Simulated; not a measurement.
# CaAl₂SiO₆, one structure, two calculations

Cell: a computed structure from the Materials Project (it need not be an observed phase) whose atoms were relaxed with PBE, the cell held.

```cif
data_CaAl2SiO6
_symmetry_space_group_name_H-M 'P2_1/c'
_symmetry_Int_Tables_number 14
_cell_length_a 9.7124
_cell_length_b 8.7594
_cell_length_c 5.3298
_cell_angle_alpha 90.000
_cell_angle_beta 105.106
_cell_angle_gamma 90.000
loop_
_atom_site_label
_atom_site_type_symbol
_atom_site_symmetry_multiplicity
_atom_site_Wyckoff_symbol
_atom_site_fract_x
_atom_site_fract_y
_atom_site_fract_z
Ca Ca 4 e 0.7685 0.9386 0.5173
Al5 Al 4 e 0.0383 0.1530 0.8314
Al9 Al 4 e 0.7567 0.3410 0.5173
Si Si 4 e 0.5358 0.6537 0.3108
O17 O 4 e 0.8466 0.1698 0.7388
O18 O 4 e 0.1171 0.9775 0.7931
O19 O 4 e 0.1146 0.2269 0.1390
O20 O 4 e 0.3612 0.6653 0.2256
O21 O 4 e 0.6142 0.4906 0.3199
O22 O 4 e 0.5950 0.7451 0.5923
```

One atom of each set is listed.

First run. All values are calculated (DFT, PBE, plane waves and PAW, scalar-relativistic, 420 eV cutoff, Γ-centred 3×3×4 k-points, Fermi–Dirac smearing 0.02 eV), not measured.

```csv
site,V_zz (10²¹ V/m²),η
Ca,4.37,0.31
Al5,-1.01,0.91
Al9,0.89,0.49
Si,-4.04,0.29
O17,-4.01,0.22
O18,4.57,0.41
O19,2.00,0.85
O20,5.39,0.67
O21,7.31,0.11
O22,9.00,0.03
```

Second run. The same atoms and settings, except that the functional is r2SCAN and the cutoff is 500 eV.

Task: What does the second run give?

Result: 

```csv
site,V_zz,η,change of V_zz
Ca,4.51,0.31,+0.14
Al5,-1.00,0.93,+0.01
Al9,0.87,0.52,-0.02
Si,-4.07,0.30,-0.03
O17,-4.04,0.20,-0.03
O18,4.54,0.39,-0.03
O19,1.93,0.92,-0.07
O20,5.36,0.67,-0.03
O21,7.27,0.08,-0.04
O22,8.99,0.02,-0.01
```

The largest change of V_zz is on Ca, from 4.37 to 4.51. In per cent, |V_zz| changes by +3 on Ca, -2 to 0 on Al, +1 on Si, -4 to +1 on O (all sites that start above 0.5).

For the second run: At this cell the r2SCAN pressure is -6 GPa, so with r2SCAN the cell would shrink if it were relaxed. The entry's cell may itself be off. The largest force is 0.3 eV/Å, so the atoms aren't at the calculated equilibrium and relaxing them would move these values. With these PAW files V_zz is typically within 2 to 3 % of all-electron values, but misses above 10 % occur on Al.

Cost: of two timed runs behind this (inputs of 40 atoms), the shorter needed 3.1 min of wall time and the longer 6.6 min, on one thread of Intel Xeon Platinum 8259CL (Skylake/Cascade Lake). Launch command: `dft run input.yaml --threads 1 --pin off --max-ram 3072MiB --backend cpu --events-out ev --progress --plain --runs-dir out`. The hosts were shared with other jobs. The program was a development build.
